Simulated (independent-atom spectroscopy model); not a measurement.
TbTe₂: electron mean free paths

Material: TbTe₂, density 7.795 g/cm³ (from a DFT-relaxed cell). Calculated: TPP-2M for λ, Dirac partial waves of free atoms for elastic scattering, and the effective attenuation length L = λ(1 − 0.738 ω), ω being the single-scattering albedo. The TPP-2M gap parameter is set to 0, which shortens the paths if the solid is an insulator. Both formulas are extrapolated above 2 keV.

Input settings:

```yaml
task: "transport"
elements: ["Tb", "Te"]
counts: [1, 2]
density: 7.795   # g/cm^3
electron_energy: [100.0, 500.0, 700.0, 1400.0, 2440.0, 3770.0, 5000.0, 10000.0]   # eV
valence_electrons: 21
tpp_gap_parameter: 0.0   # eV
```

TPP-2M valence count per formula unit: 21; free-electron plasmon energy 18.1 eV.

| energy (eV) | inelastic λ (nm) | elastic (nm) | transport (nm) | albedo | attenuation length (nm) |
| --- | --- | --- | --- | --- | --- |
| 100 | 0.514 | 0.446 | 1.33 | 0.280 | 0.408 |
| 500 | 1.20 | 0.718 | 2.56 | 0.319 | 0.917 |
| 700 | 1.52 | 0.841 | 3.38 | 0.310 | 1.17 |
| 1400 | 2.56 | 1.19 | 7.00 | 0.268 | 2.05 |
| 2440 | 3.96 | 1.58 | 13.9 | 0.222 | 3.31 |
| 3770 | 5.63 | 2.01 | 24.9 | 0.185 | 4.86 |
| 5000 | 7.10 | 2.36 | 36.7 | 0.162 | 6.25 |
| 10000 | 12.7 | 3.57 | 101 | 0.112 | 11.6 |
